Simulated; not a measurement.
Gd on an Al site in Al2O3: two starts of the same cell (charge -1)

Level of theory: PBEsol+U (Gd 6 eV), collinear spin, scalar-relativistic; plane waves to 420 eV (PAW set soft_2), k-mesh 3×3×3.

The host crystal:

```cif
data_structure
_symmetry_space_group_name_H-M 'P 1'
_symmetry_Int_Tables_number 1
_cell_length_a 5.1398
_cell_length_b 5.1398
_cell_length_c 5.1398
_cell_angle_alpha 55.343
_cell_angle_beta 55.343
_cell_angle_gamma 55.343
_cell_volume 85.62
loop_
_atom_site_label
_atom_site_type_symbol
_atom_site_fract_x
_atom_site_fract_y
_atom_site_fract_z
_atom_site_occupancy
Al1 Al 0.14792 0.14792 0.14792 1
Al2 Al 0.35208 0.35208 0.35208 1
Al3 Al 0.64792 0.64792 0.64792 1
Al4 Al 0.85208 0.85208 0.85208 1
O1 O 0.94414 0.55586 0.25000 1
O2 O 0.44414 0.75000 0.05586 1
O3 O 0.55586 0.25000 0.94414 1
O4 O 0.25000 0.94414 0.55586 1
O5 O 0.75000 0.05586 0.44414 1
O6 O 0.05586 0.44414 0.75000 1
```

The dopant sits at (0.148, 0.148, 0.148) in fractions of that cell, in a supercell of 20 atoms (matrix rows [[1,0,-1],[0,1,-1],[1,1,0]]). It takes 1 of 8 such atoms, so the crystal is heavily doped. Both runs start Gd with the same moment, and its neighbours at different places; then the atoms relax.

```tsv
start	starting moment on Gd (μB)	final moment along the start's (μB)	moment of the cell (μB)	4f electrons (Löwdin, with covalent weight)	nearest neighbours (Å)	gap on the mesh (eV)	carrier in a band of the host
first (2.14 to 2.39 Å to the neighbours)	7	6.02	6.22	7.8	6 O at 2.21 to 2.43	0.00	yes
second (2.11 to 2.33 Å to the neighbours)	7	6.93	8.00	7.1	6 O at 2.20 to 2.37	0.17	yes
```

Question: Which start ends lower?

Answer: The second start, by 0.44 eV for the cell. A self-consistent run keeps the valence or shell filling that it falls into, so several starts are needed, and a third could lie lower still.

Caveats: a carrier lies in a band of the host or at its edge, so the energy may hold band filling; bands were filled unevenly over the k points at some point of the run; open f or d shells may hold a state above the lowest; the supercell is small; one random start near the defect, so other minima are possible.

Time and hardware: 7 of the runs behind this needed 0.94 to 69 s of wall time each (median 44 s), on 8 threads of Arm Neoverse V2. Among them: PBEsol single point (20 atoms), 0.94 s; PBEsol cell relaxation (10 atoms), 7.3 s; PBEsol phonon run, 44 s; PBEsol+U relaxation (3 runs, 20 atoms), 53 to 69 s each. Launch command: `dft run input.yaml --threads 8 --pin off --max-ram 16384MiB --backend cpu --events-out ev --progress --plain --runs-dir out`. Each time covers all that its run computed. The machines were shared, so the times are rough. The program was a development build.
